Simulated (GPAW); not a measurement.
Crystal: Si2Ni.

```
Ni Si
1.0
     0.00000    2.70300    2.70300
     2.70300    0.00000    2.70300
     2.70300    2.70300    0.00000
Ni Si
1 2
Direct
  0.00000 0.00000 0.00000
  0.75000 0.75000 0.75000
  0.25000 0.25000 0.25000
```

```yaml
Program: GPAW 26.7.0
Task: relaxation of cell and atoms
Functional: PBEsol
Dispersion: D3(BJ)+ATM
Potentials_or_basis: PAW data sets generated in the run's folder for this functional
Cutoff: 600 eV
Basis: pw
k_mesh: 7 × 7 × 7
Occupations: fermi-dirac, width 0.05 eV
Spin: collinear spin, ferromagnetic start
Starting_moments: "[1.0, 0.0, 0.0] μB"
```

At the start: pressure -4.1 GPa; volume 13.17 Å³/atom.

Question: How do energy, volume and symmetry change on relaxing?

Answer: Over 3 steps the energy falls by 4.1 meV/atom and the volume is 12.84 Å³/atom (-2.5 %); space group Fm-3m (No. 225, to 0.05 Å); moment 0.00 μB per cell.

Step by step:
```csv
step,energy change (eV),largest force (eV/Å),pressure (GPa),volume (Å³)
1,0.0000,0.0000,-4.11,39.50
2,-0.0044,0.0000,-3.34,39.31
3,-0.0124,0.0000,0.12,38.52
```

Final structure:
```
Ni Si
1.0
     0.00000    2.68042    2.68042
     2.68042    0.00000    2.68042
     2.68042    2.68042    0.00000
Ni Si
1 2
Cartesian
  0.0000 0.0000 0.0000
  4.0206 4.0206 4.0206
  1.3402 1.3402 1.3402
```

Caveat: each step starts from the last one's moments, so a moment once lost doesn't come back; the stock nickel data set gives pressures a few GPa off other programs; the real-space grid changes only in steps as the cell moves; pairwise dispersion overbinds metals, which lowers pressure and volume.

Run time: the GPAW run behind this (3 atoms in its input) took 93 s (wall time) on one thread of Arm Neoverse V2. The host was shared with other jobs, which can slow a run.
